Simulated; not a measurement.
# TePb (Fm-3m): notebook, part 2 of 2

Earlier steps stand in the parts before.

### Step 3. Band structure, PBEsol, spin-orbit coupling, no magnetisation

Contents of input.yaml:

```yaml
crystal:
  lattice:
    - [0.0, 3.231, 3.231]
    - [3.231, 0.0, 3.231]
    - [3.231, 3.231, 0.0]
  atoms:
    - { symbol: Pb, position: [0.0, 0.0, 0.0] }
    - { symbol: Te, position: [0.5, 0.5, 0.5] }
hamiltonian:
  xc: pbesol
  pseudopotentials: { kind: paw_fr }
magnetization:
  noncollinear: true
  spin_orbit: true
kpoints:
  mp_grid: { grid: [5, 5, 5] }
  band_path:
    path:
      - [[0.0, 0.0, 0.0], [0.5, 0.0, 0.5], [0.5, 0.25, 0.75], [0.375, 0.375, 0.75], [0.0, 0.0, 0.0], [0.5, 0.5, 0.5], [0.625, 0.25, 0.625], [0.5, 0.25, 0.75], [0.5, 0.5, 0.5], [0.375, 0.375, 0.75]]
      - [[0.625, 0.25, 0.625], [0.5, 0.0, 0.5]]
    npoints: 14
scf:
  occupations: { method: fermi_dirac, width: 0.05 }
  n_extra_bands: 6
output:
  forces: true
  stress: true
  eigenvalues: true
  fatbands: true
  write_density: true
  write_potential: true
  elf: true
  volumetric_format: npy
```

Potentials or basis: built-in PAW.

Command:

```
dft run input.yaml --threads 2 --pin off --max-ram 5632MiB --backend cpu --events-out ev --progress --plain --runs-dir out
```

Wall time 43 s (2 threads of Arm Neoverse V1, shared host); peak memory 0.65 GiB.

Results (log left out):

```
Free energy             : -18697.4793 eV
Pressure                : -0.7 GPa
Band gap along the path : 0.14 eV, direct
```

Levels at the corners of the path, in eV from the Fermi level:
```csv
point,band 28,band 29,band 30,band 31,band 32,band 33
Γ,-1.14,-1.14,-1.14,2.44,2.44,4.57
X,-3.35,-2.63,-2.63,3.12,3.12,4.37
W,-3.96,-0.49,-0.49,1.35,1.35,4.99
K,-2.72,-2.03,-2.03,2.90,2.90,3.92
Γ,-1.14,-1.14,-1.14,2.44,2.44,4.57
L,-0.78,-0.17,-0.17,-0.03,-0.03,1.12
U,-2.72,-2.03,-2.03,2.90,2.90,3.92
W,-3.96,-0.49,-0.49,1.35,1.35,4.99
L,-0.78,-0.17,-0.17,-0.03,-0.03,1.12
K,-2.72,-2.03,-2.03,2.90,2.90,3.92
U,-2.72,-2.03,-2.03,2.90,2.90,3.92
X,-3.35,-2.63,-2.63,3.12,3.12,4.37
```

Caveat: this odd mesh misses L, where the gap lies, so gap, dielectric constants and Born charges aren't listed; the PAW data sets come from PBE, with cores solved anew for the run's functional, which leaves a small shift of forces and pressure.

### Step 4. Band structure, RPBE

input.yaml, as its differences from that of step 3:

```diff
@@ -9,9 +9,6 @@
 hamiltonian:
-  xc: pbesol
-  pseudopotentials: { kind: paw_fr }
-magnetization:
-  noncollinear: true
-  spin_orbit: true
+  xc: rpbe
+  pseudopotentials: { kind: paw }
 kpoints:
-  mp_grid: { grid: [5, 5, 5] }
+  mp_grid: { grid: [7, 7, 7] }
   band_path:
@@ -28,6 +25,2 @@
   eigenvalues: true
-  fatbands: true
-  write_density: true
-  write_potential: true
-  elf: true
-  volumetric_format: npy
+  fatbands: false
```

Command:

```
dft run input.yaml --threads 2 --pin off --max-ram 5632MiB --backend cpu --events-out ev --progress --plain --runs-dir out
```

Wall time 3.5 s (2 threads of Arm Neoverse V1, shared host); peak memory 0.37 GiB.

The run converged. Its results:

```yaml
Free_energy: -18911.2865 eV
Pressure: 3.6 GPa
Band_gap_along_the_path: 0.80 eV, direct
```

Levels at the corners of the path, in eV from the Fermi level:
```csv
point,band 12,band 13,band 14,band 15,band 16,band 17,band 18,band 19
Γ,-6.00,-1.80,-1.80,-1.80,3.67,3.67,3.67,5.39
X,-7.70,-4.93,-3.25,-3.25,2.91,5.06,5.06,6.31
W,-8.39,-4.22,-4.22,-0.82,1.27,4.82,4.82,6.45
K,-8.37,-4.55,-2.75,-2.51,3.17,3.36,4.74,5.54
Γ,-6.00,-1.80,-1.80,-1.80,3.67,3.67,3.67,5.39
L,-9.00,-1.35,-1.35,-0.44,0.36,0.86,0.86,8.03
U,-8.37,-4.55,-2.75,-2.51,3.17,3.36,4.74,5.54
W,-8.39,-4.22,-4.22,-0.82,1.27,4.82,4.82,6.45
L,-9.00,-1.35,-1.35,-0.44,0.36,0.86,0.86,8.03
K,-8.37,-4.55,-2.75,-2.51,3.17,3.36,4.74,5.54
U,-8.37,-4.55,-2.75,-2.51,3.17,3.36,4.74,5.54
X,-7.70,-4.93,-3.25,-3.25,2.91,5.06,5.06,6.31
```

Caveat: this odd mesh misses L, where the gap lies, so gap, dielectric constants and Born charges aren't listed; spin-orbit coupling is left out, which moves the levels of the heavy elements; the PAW data sets come from PBE, with cores solved anew for the run's functional, which leaves a small shift of forces and pressure.

### Step 5. Band structure, revPBE

input.yaml, as its differences from that of step 4:

```diff
@@ -9,3 +9,3 @@
 hamiltonian:
-  xc: rpbe
+  xc: revpbe
   pseudopotentials: { kind: paw }
```

Command:

```
dft run input.yaml --threads 2 --pin off --max-ram 5632MiB --backend cpu --events-out ev --progress --plain --runs-dir out
```

It took 3.7 s on 2 threads of Arm Neoverse V1, shared host; peak memory 0.37 GiB.

The run converged. Its results:

```
Free energy             : -18904.3428 eV
Pressure                : 3.2 GPa
Band gap along the path : 0.78 eV, direct
```

Levels at the corners of the path, in eV from the Fermi level:
| point | band 11 | band 12 | band 13 | band 14 | band 15 | band 16 | band 17 | band 18 | band 19 | band 20 |
| --- | --- | --- | --- | --- | --- | --- | --- | --- | --- | --- |
| Γ | -12.44 | -6.00 | -1.79 | -1.79 | -1.79 | 3.67 | 3.67 | 3.67 | 5.40 | 5.40 |
| X | -10.76 | -7.70 | -4.92 | -3.24 | -3.24 | 2.90 | 5.06 | 5.06 | 6.30 | 9.80 |
| W | -10.61 | -8.39 | -4.21 | -4.21 | -0.80 | 1.27 | 4.82 | 4.82 | 6.45 | 6.45 |
| K | -10.67 | -8.37 | -4.54 | -2.74 | -2.51 | 3.17 | 3.37 | 4.74 | 5.54 | 8.49 |
| Γ | -12.44 | -6.00 | -1.79 | -1.79 | -1.79 | 3.67 | 3.67 | 3.67 | 5.40 | 5.40 |
| L | -11.01 | -9.00 | -1.34 | -1.34 | -0.43 | 0.35 | 0.86 | 0.86 | 8.02 | 8.89 |
| U | -10.67 | -8.37 | -4.54 | -2.74 | -2.51 | 3.17 | 3.37 | 4.74 | 5.54 | 8.49 |
| W | -10.61 | -8.39 | -4.21 | -4.21 | -0.80 | 1.27 | 4.82 | 4.82 | 6.45 | 6.45 |
| L | -11.01 | -9.00 | -1.34 | -1.34 | -0.43 | 0.35 | 0.86 | 0.86 | 8.02 | 8.89 |
| K | -10.67 | -8.37 | -4.54 | -2.74 | -2.51 | 3.17 | 3.37 | 4.74 | 5.54 | 8.49 |
| U | -10.67 | -8.37 | -4.54 | -2.74 | -2.51 | 3.17 | 3.37 | 4.74 | 5.54 | 8.49 |
| X | -10.76 | -7.70 | -4.92 | -3.24 | -3.24 | 2.90 | 5.06 | 5.06 | 6.30 | 9.80 |

Caveat: this odd mesh misses L, where the gap lies, so gap, dielectric constants and Born charges aren't listed; spin-orbit coupling is left out, which moves the levels of the heavy elements; the PAW data sets come from PBE, with cores solved anew for the run's functional, which leaves a small shift of forces and pressure.

### Step 6. Band structure, BLYP

input.yaml, as its differences from that of step 5:

```diff
@@ -9,3 +9,3 @@
 hamiltonian:
-  xc: revpbe
+  xc: blyp
   pseudopotentials: { kind: paw }
@@ -26 +26,5 @@
   fatbands: false
+  write_density: true
+  write_potential: true
+  elf: true
+  volumetric_format: npy
```

Potentials or basis: built-in PAW.

Command:

```
dft run input.yaml --threads 2 --pin off --max-ram 5632MiB --backend cpu --events-out ev --progress --plain --runs-dir out
```

Wall time 3.8 s (2 threads of Arm Neoverse V1, shared host); peak memory 0.38 GiB.

Results (log left out):

- Free energy: -18932.6538 eV
- Pressure: 5.3 GPa
- Band gap along the path: 0.83 eV, direct

Levels at the corners of the path, in eV from the Fermi level:
```tsv
point	band 11	band 12	band 13	band 14	band 15	band 16	band 17	band 18	band 19	band 20
Γ	-12.50	-6.22	-1.80	-1.80	-1.80	3.55	3.55	3.55	5.60	5.60
X	-10.85	-7.89	-4.85	-3.21	-3.21	3.18	4.92	4.92	6.17	9.94
W	-10.70	-8.55	-4.15	-4.15	-0.82	1.21	4.88	4.88	6.46	6.46
K	-10.76	-8.53	-4.48	-2.71	-2.50	3.15	3.28	4.91	5.46	8.61
Γ	-12.50	-6.22	-1.80	-1.80	-1.80	3.55	3.55	3.55	5.60	5.60
L	-11.09	-9.12	-1.32	-1.32	-0.45	0.38	0.82	0.82	8.25	9.00
U	-10.76	-8.53	-4.48	-2.71	-2.50	3.15	3.28	4.91	5.46	8.61
W	-10.70	-8.55	-4.15	-4.15	-0.82	1.21	4.88	4.88	6.46	6.46
L	-11.09	-9.12	-1.32	-1.32	-0.45	0.38	0.82	0.82	8.25	9.00
K	-10.76	-8.53	-4.48	-2.71	-2.50	3.15	3.28	4.91	5.46	8.61
U	-10.76	-8.53	-4.48	-2.71	-2.50	3.15	3.28	4.91	5.46	8.61
X	-10.85	-7.89	-4.85	-3.21	-3.21	3.18	4.92	4.92	6.17	9.94
```

Caveat: this odd mesh misses L, where the gap lies, so gap, dielectric constants and Born charges aren't listed; spin-orbit coupling is left out, which moves the levels of the heavy elements; the PAW data sets come from PBE, with cores solved anew for the run's functional, which leaves a small shift of forces and pressure.

### Step 7. Summary

| level | spin | k mesh | points for each segment of the path | mesh quality | pressure (GPa) |
| --- | --- | --- | --- | --- | --- |
| PBEsol0 | off | 4 × 4 × 4 | 4 | coarse | -0.5 |
| PBEsol | SOC, no magnetisation | 5 × 5 × 5 | 14 | not flagged | -0.7 |
| RPBE | off | 7 × 7 × 7 | 14 | not flagged | 3.6 |
| revPBE | off | 7 × 7 × 7 | 14 | not flagged | 3.2 |
| BLYP | off | 7 × 7 × 7 | 14 | not flagged | 5.3 |

Alike in all rows: task band structure; potentials or basis built-in PAW; cell as given; cutoff (eV) 420; smearing fermi-dirac 0.05 eV.

Caveats: some runs use coarse meshes; the PAW data sets come from PBE, with cores solved anew for the run's functional, which leaves a small shift of forces and pressure; spin-orbit coupling is left out, which moves the levels of the heavy elements (some runs); spin-orbit coupling is left out, which as a rule narrows the gap of such compounds by several tenths of an eV (some runs); the thresholds are loose for stress (some runs).

Absolute energies hang on the potentials; compare differences alone.

### Step 8. Against experiment

Step 3. Measured gap of TePb: 0.19 eV (direct; 4.2 K; a printed reference work, monograph). This calculation gives 0.14 eV (-0.05 eV). The value is that of PBEsol, without temperature or zero-point motion. Semilocal functionals fall short of measured gaps as a rule.

Step 4. A measured gap of TePb is 0.19 eV (direct; 4.2 K; a printed reference work, monograph); the calculated 0.80 eV misses it by +0.61 eV. Spin-orbit coupling on Pb, Te is left out. The value is that of RPBE, without temperature or zero-point motion.

Step 5. A measured gap of TePb is 0.19 eV (direct; 4.2 K; a printed reference work, monograph); the calculated 0.78 eV misses it by +0.59 eV. Spin-orbit coupling on Pb, Te is left out. The value is that of revPBE, without temperature or zero-point motion.

Step 6. A measured gap of TePb is 0.19 eV (direct; 4.2 K; a printed reference work, monograph); the calculated 0.83 eV misses it by +0.64 eV. Spin-orbit coupling on Pb, Te is left out. The value is that of BLYP, without temperature or zero-point motion.
